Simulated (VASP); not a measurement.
A calculation with VASP 6.6.1 of Ti3AlN (ASE script, structure from a POSCAR):

run.py

```python
from ase.calculators.vasp import Vasp
from ase.dft.bandgap import bandgap
from ase.io import read

atoms = read('POSCAR')
calc = Vasp(
    directory='calc',
    xc='rpbe',
    pp='PBE',
    setups='recommended',
    prec='Accurate',
    encut=520,
    ediff=1e-07,
    ismear=0,
    sigma=0.1,
    lreal=False,
    lasph=True,
    nelm=100,
    algo='Normal',
    isif=2,
    lwave=False,
    lcharg=False,
    kpts=[7, 7, 7],
    gamma=True,
)
atoms.calc = calc

print('energy (eV):', atoms.get_potential_energy())
print('free energy (eV):', atoms.get_potential_energy(force_consistent=True))
print('forces (eV/A):')
print(atoms.get_forces())
print('stress (eV/A^3, Voigt):', atoms.get_stress())
print('Fermi level (eV):', calc.get_fermi_level())
gap, top, bottom = bandgap(calc)
print('band gap (eV):', gap, 'from (spin, k, band)', top, 'to', bottom)
```

The input POSCAR:

```
Ti3AlN
1.0
    4.1170085867      0.0000000000      0.0000000000
    0.0000000000      4.1170085867      0.0000000000
    0.0000000000      0.0000000000      4.1170085867
Ti Al N
3 1 1
Direct
    0.0000000000      0.5000000000      0.5000000000
    0.5000000000      0.5000000000      0.0000000000
    0.5000000000      0.0000000000      0.5000000000
    0.0000000000      0.0000000000      0.0000000000
    0.5000000000      0.5000000000      0.5000000000
```

Potentials or basis: VASP PAW PBE potentials, release 64 (Ti_sv, Al, N).

The run is started by

```console
$ python run.py
```

The cell comes from a database or a generator and needn't be the stable form of this composition.

Question: Write the same calculation in another form: native input, structure from a POSCAR.

Answer: As run:

INCAR

```
PREC = Accurate ; ENCUT = 520
EDIFF = 1E-7 ; ISMEAR = 0
SIGMA = 0.1 ; LREAL = F
LASPH = T ; NELM = 60
ALGO = Normal ; ISIF = 2
LWAVE = F ; LCHARG = F
GGA = RP ; NBANDS = 30
```

KPOINTS

```
regular mesh
0
Gamma
  7 7 7
```

File POSCAR:

```
Ti3AlN
1.0
    4.1170085867      0.0000000000      0.0000000000
    0.0000000000      4.1170085867      0.0000000000
    0.0000000000      0.0000000000      4.1170085867
Ti Al N
3 1 1
Direct
    0.0000000000      0.5000000000      0.5000000000
    0.5000000000      0.5000000000      0.0000000000
    0.5000000000      0.0000000000      0.5000000000
    0.0000000000      0.0000000000      0.0000000000
    0.5000000000      0.5000000000      0.5000000000
```

Potentials or basis: VASP PAW PBE potentials, release 64 (Ti_sv, Al, N).

Command:

```bash
$ cat potpaw_PBE.64/Ti_sv/POTCAR potpaw_PBE.64/Al/POTCAR potpaw_PBE.64/N/POTCAR > POTCAR
$ mpirun -np 1 vasp_std > vasp.out
```

Both were run:

|  | ASE script, structure from a POSCAR | native input, structure from a POSCAR |
| --- | --- | --- |
| Pressure | 4.7 GPa | 4.7 GPa |
| Band gap on the k mesh | none (metal or under the smearing width) | none (metal or under the smearing width) |

Keys that steer only the numerical path or the files written may differ.

Caveat: the PAW data sets were made with another functional, which shifts forces and pressure a little.

Cost: of two timed runs behind this (RPBE single point; inputs of 5 atoms), the shorter took 24 s of wall time and the longer 38 s, on one MPI rank of Intel Xeon 6975P-C (Granite Rapids). The hosts were shared with other jobs, which can slow a run.
